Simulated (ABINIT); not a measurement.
# TiSe2 (P-3m1) in ABINIT: further runs, part 2 of 2

ABINIT 10.8.3 (patched build). The steps go on from the part before.

### 4 Single point, LDA

The COD entry that gives the cell may itself be a prediction, so a difference from it is no test against experiment.

The input, run.abi:

```
pp_dirpath "./"
pseudos "Se.upf, Ti.upf"

acell 3*1.0
rprim
     6.6820715767     0.0000000000     0.0000000000
    -3.3410357883     5.7868437353     0.0000000000
     0.0000000000     0.0000000000    11.3459156523
ntypat 2
znucl 34 22
natom 3
typat 1 1 2
xred
     0.6666666667     0.3333333333     0.7448000000
     0.3333333333     0.6666666667     0.2552000000
     0.0000000000     0.0000000000     0.0000000000

ecut 1061.244064 eV

kptopt 1
ngkpt 7 7 4
nshiftk 1
shiftk 0.0 0.0 0.0

ixc 7

nband 27
occopt 3
tsmear 0.00183747

nstep 100
tolvrs 1.0e-10

iomode 3
prtwf 0
prtden 0
prteig 0
prtebands 0
enunit 1
```

Potentials or basis: PseudoDojo NC SR LDA v0.4.1 standard.

Started as:

```sh
abinit run.abi > log 2>&1
```

run.abo:

```text
.Version 10.8.3 of ABINIT
 Symmetries : space group P-3 m 1 (#164); Bravais hP (primitive hexag.)
================================================================================
 Values of the parameters that define the memory need of the present run
     intxc =       0    ionmov =       0      iscf =       7    lmnmax =       6
     lnmax =       6     mgfft =      64  mpssoang =       3    mqgrid =    3190
     natom =       3  nloc_mem =       1    nspden =       1   nspinor =       1
    nsppol =       1      nsym =      12    n1xccc =    2501    ntypat =       2
    occopt =       3   xclevel =       1
       mpw =        5126          nfft =      102400          nkpt =          28
================================================================================
================================================================================

--------------------------------------------------------------------------------
------------- Echo of variables that govern the present computation ------------
--------------------------------------------------------------------------------
 -outvars: echo values of preprocessed input variables --------
            acell      1.0000000000E+00  1.0000000000E+00  1.0000000000E+00 Bohr
              amu      7.89600000E+01  4.78800000E+01
             ecut      3.90000000E+01 Hartree
           enunit           1
              ixc           7
         kptrlatt        7    0    0      0    7    0      0    0    4
          kptrlen      4.53836626E+01
            natom           3
            nband          27
            ngfft          40      40      64
             nkpt          28
            nstep         100
             nsym          12
[... 181 lines left out ...]
non_local_psp       : -1.01413964453879E+02
internal            : -3.01833295058385E+02
'-kT*entropy'       : -3.40706276625280E-04
total_energy        : -3.01833635764662E+02
total_energy_eV     : -8.21331164482096E+03
band_energy         : -4.09240050323188E+01
...

 Cartesian components of stress tensor (hartree/bohr^3)
  sigma(1 1)=  1.94343072E-04  sigma(3 2)=  0.00000000E+00
  sigma(2 2)=  1.94343072E-04  sigma(3 1)=  0.00000000E+00
  sigma(3 3)=  1.51658540E-04  sigma(2 1)= -1.43095122E-13

-Cartesian components of stress tensor (GPa)         [Pressure= -5.2992E+00 GPa]
- sigma(1 1)=  5.71777057E+00  sigma(3 2)=  0.00000000E+00
- sigma(2 2)=  5.71777057E+00  sigma(3 1)=  0.00000000E+00
- sigma(3 3)=  4.46194829E+00  sigma(2 1)= -4.21000385E-09

== END DATASET(S) ==============================================================
================================================================================

 -outvars: echo values of variables after computation  --------
            acell      1.0000000000E+00  1.0000000000E+00  1.0000000000E+00 Bohr
           etotal     -3.0183363576E+02
            fcart      1.1291432927E-28  6.5409229950E-28  5.2808075489E-03
                      -1.2508724953E-28 -5.2298302420E-28 -5.2808075489E-03
                       1.2172920256E-29 -1.3110927530E-28  2.8912057933E-19
            rprim      6.6820715767E+00  0.0000000000E+00  0.0000000000E+00
                      -3.3410357883E+00  5.7868437353E+00  0.0000000000E+00
                       0.0000000000E+00  0.0000000000E+00  1.1345915652E+01
           strten      1.9434307155E-04  1.9434307171E-04  1.5165853998E-04
                       0.0000000000E+00  0.0000000000E+00 -1.4309512233E-13
           xangst      1.7679999988E+00  1.0207552752E+00  4.4717791970E+00
                       1.7639177287E-11  2.0415105505E+00  1.5322207990E+00
                       0.0000000000E+00  0.0000000000E+00  0.0000000000E+00
             xred      6.6666666667E-01  3.3333333333E-01  7.4480000000E-01
                       3.3333333333E-01  6.6666666667E-01  2.5520000000E-01
                       0.0000000000E+00  0.0000000000E+00  0.0000000000E+00
 Calculation completed.
```

What came out:

| Property | Result |
| --- | --- |
| Free energy | -8213.3116 eV |
| Pressure | -5.3 GPa |
| Largest force | 0.272 eV/Å |
| Band gap on the k mesh | none (metal or under the smearing width) |
| Valence electrons inside the program's atomic spheres | Se 13.26; Ti 9.46 |

Forces in eV/Å, atoms in the order of the input:
```
Se   0.000  0.000  0.272
Se   0.000  0.000 -0.272
Ti   0.000  0.000  0.000
```

Stress tensor (GPa, compression positive):
```
-5.72  0.00  0.00
 0.00 -5.72  0.00
 0.00  0.00 -4.46
```

### 5 Single point, LDA

The input, run.abi:

```
# Pseudopotentials
pp_dirpath "./"
pseudos "Se.LDA_PW-JTH.xml, Ti.LDA_PW-JTH.xml"

# Structure
acell 3.536 3.536 6.004 Angstrom
rprim
     1.0000000000     0.0000000000     0.0000000000
    -0.5000000000     0.8660254038     0.0000000000
     0.0000000000     0.0000000000     1.0000000000
ntypat 2
znucl 34 22
natom 3
typat 1 1 2
xred
     0.6666666667     0.3333333333     0.7448000000
     0.3333333333     0.6666666667     0.2552000000
     0.0000000000     0.0000000000     0.0000000000

# Plane-wave basis
ecut 15.0
pawecutdg 30.0

# k points
kptopt 1
ngkpt 12 12 6
nshiftk 1
shiftk 0.0 0.0 0.0

# Exchange and correlation
ixc 7

# Bands and occupations
nband 16
occopt 3
tsmear 0.00183747

# SCF cycle
nstep 100
tolvrs 1.0e-9

# Output
iomode 3
prtwf 0
prtden 0
prteig 0
prtebands 0
```

Potentials or basis: JTH PAW LDA v2.0.

Started as:

```sh
abinit run.abi > log 2>&1
```

run.abo:

```text
.Version 10.8.3 of ABINIT
 Symmetries : space group P-3 m 1 (#164); Bravais hP (primitive hexag.)
================================================================================
 Values of the parameters that define the memory need of the present run
     intxc =       0    ionmov =       0      iscf =      17    lmnmax =      18
     lnmax =       6     mgfft =      40  mpssoang =       3    mqgrid =    3001
     natom =       3  nloc_mem =       2    nspden =       1   nspinor =       1
    nsppol =       1      nsym =      12    n1xccc =       1    ntypat =       2
    occopt =       3   xclevel =       1
       mpw =        1230          nfft =       23040          nkpt =         100
 PAW method is used; the additional fine FFT grid is defined by:
   mgfftf=        60    nfftf =     77760
================================================================================
================================================================================

--------------------------------------------------------------------------------
------------- Echo of variables that govern the present computation ------------
--------------------------------------------------------------------------------
 -outvars: echo values of preprocessed input variables --------
            acell      6.6820715812E+00  6.6820715812E+00  1.1345915660E+01 Bohr
              amu      7.89600000E+01  4.78800000E+01
             ecut      1.50000000E+01 Hartree
                       outvar_i_n : Printing only first  50 k-points.
              ixc           7
                       outvar_i_n : Printing only first  50 k-points.
         kptrlatt       12    0    0      0   12    0      0    0    6
[... 235 lines left out ...]
Total energy        : -5.70600986985788E+03
Total energy DC     : -5.70600987075209E+03
Total energy (eV)   : -1.55268438492083E+05
Total energy DC (eV): -1.55268438516415E+05
...

 Cartesian components of stress tensor (hartree/bohr^3)
  sigma(1 1)=  1.69802275E-04  sigma(3 2)=  0.00000000E+00
  sigma(2 2)=  1.69802274E-04  sigma(3 1)=  0.00000000E+00
  sigma(3 3)=  1.32312212E-04  sigma(2 1)=  0.00000000E+00

-Cartesian components of stress tensor (GPa)         [Pressure= -4.6281E+00 GPa]
- sigma(1 1)=  4.99575540E+00  sigma(3 2)=  0.00000000E+00
- sigma(2 2)=  4.99575538E+00  sigma(3 1)=  0.00000000E+00
- sigma(3 3)=  3.89275967E+00  sigma(2 1)=  0.00000000E+00

== END DATASET(S) ==============================================================
================================================================================

 -outvars: echo values of variables after computation  --------
            acell      6.6820715812E+00  6.6820715812E+00  1.1345915660E+01 Bohr
           etotal     -7.8199980928E+01
            fcart      1.6118625432E-28 -9.3060927319E-29  5.1141939326E-03
                      -1.6118625432E-28  9.3060927319E-29 -5.1141939326E-03
                      -0.0000000000E+00 -0.0000000000E+00  2.8912057933E-19
            rprim      1.0000000000E+00  0.0000000000E+00  0.0000000000E+00
                      -5.0000000000E-01  8.6602540380E-01  0.0000000000E+00
                       0.0000000000E+00  0.0000000000E+00  1.0000000000E+00
           strten      1.6980227459E-04  1.6980227420E-04  1.3231221194E-04
                       0.0000000000E+00  0.0000000000E+00  0.0000000000E+00
           xangst      1.7680000000E+00  1.0207552759E+00  4.4717792000E+00
                      -4.5709895909E-16  2.0415105519E+00  1.5322208000E+00
                       0.0000000000E+00  0.0000000000E+00  0.0000000000E+00
             xred      6.6666666667E-01  3.3333333333E-01  7.4480000000E-01
                       3.3333333333E-01  6.6666666667E-01  2.5520000000E-01
                       0.0000000000E+00  0.0000000000E+00  0.0000000000E+00
 Calculation completed.
```

What came out:

```yaml
Free_energy: -2127.9299 eV
Pressure: -4.6 GPa
Largest_force: 0.263 eV/Å
Band_gap_on_the_k_mesh: none (metal or under the smearing width)
Valence_electrons_inside_the_program's_atomic_spheres: Se 3.98; Ti 10.13
```

Forces in eV/Å, atoms in the order of the input:
```
Se   0.000  0.000  0.263
Se   0.000  0.000 -0.263
Ti   0.000  0.000  0.000
```

Levels at points of the mesh, in eV from the Fermi level:
```csv
k point,band 9,band 10,band 11,band 12,band 13,band 14,band 15,band 16
"(0.00, 0.00, 0.00)",-2.27,0.24,0.45,0.45,0.53,0.53,0.62,3.36
"(0.50, 0.00, 0.00)",-2.74,-2.66,-2.23,-1.33,0.09,1.34,1.72,3.22
"(0.00, 0.00, 0.50)",-2.21,-2.21,0.30,0.30,0.44,0.44,1.21,3.69
"(0.50, 0.00, 0.50)",-2.67,-2.45,-1.14,-0.92,-0.18,1.34,1.69,3.14
```

### 6 Overview

```tsv
level	potentials or basis	k mesh	cutoff (eV)	fine-grid cutoff	gap on the mesh (eV)	pressure (GPa)	largest force (eV/Å)
LDA	PseudoDojo NC SR LDA v0.4.1 standard	7 × 7 × 4	1061	-	none	-5.3	0.27
PBEsol	PseudoDojo NC SR PBEsol v0.4.1 standard	7 × 7 × 4	1061	-	none	-2.9	0.09
LDA	JTH PAW LDA v2.0	12 × 12 × 6	408	816.342 eV	none	-4.6	0.26
```

Alike in all rows: task single point; no spin polarisation; cell as given; smearing fermi-dirac 0.05 eV.

Caveats: this functional lacks dispersion, which binds the layers, so the pressure and a relaxed spacing across them are unreliable (some runs).

Total energies depend on the potentials used, so only differences within one code and one set of settings carry meaning.
